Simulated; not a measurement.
Crystal: FeO.

```
CELL_PARAMETERS angstrom
-1.60210 1.60210 2.08339
1.60210 -1.60210 2.08339
1.60210 1.60210 -2.08339
ATOMIC_POSITIONS crystal
Fe 0.00000 0.00000 0.00000
O 0.50000 0.50000 0.00000
```

The cell comes from a database or a generator and needn't be the stable form of this composition.

Program: an electronic-structure code. Alike in all runs: task band structure; potentials or basis all-electron LAPW, scalar-relativistic; spin collinear, ferromagnetic start; cell as given; k mesh 12 × 12 × 12; smearing fermi-dirac 0.05 eV; basis error allowed 0.001 eV/atom.

Task: Order these runs on this cell by their pressure, lowest first.
A. level LDA; cutoff (eV) 375
B. level PBEsol; cutoff (eV) 376
C. level r2SCAN; cutoff (eV) 376

Result: A (-22.5 GPa), B (-16.2 GPa), C (-11.8 GPa).

Caveats: a cell with one magnetic atom can't hold antiferromagnetic order, which such compounds often take.

Time and hardware: 3 timed runs behind this (inputs of 2 atoms) took 87 s to 16 min of wall time each, on 2 threads of Intel Xeon at 2.5 GHz (Skylake/Cascade Lake). The hosts were shared, so the times are rough. The program was a development build.
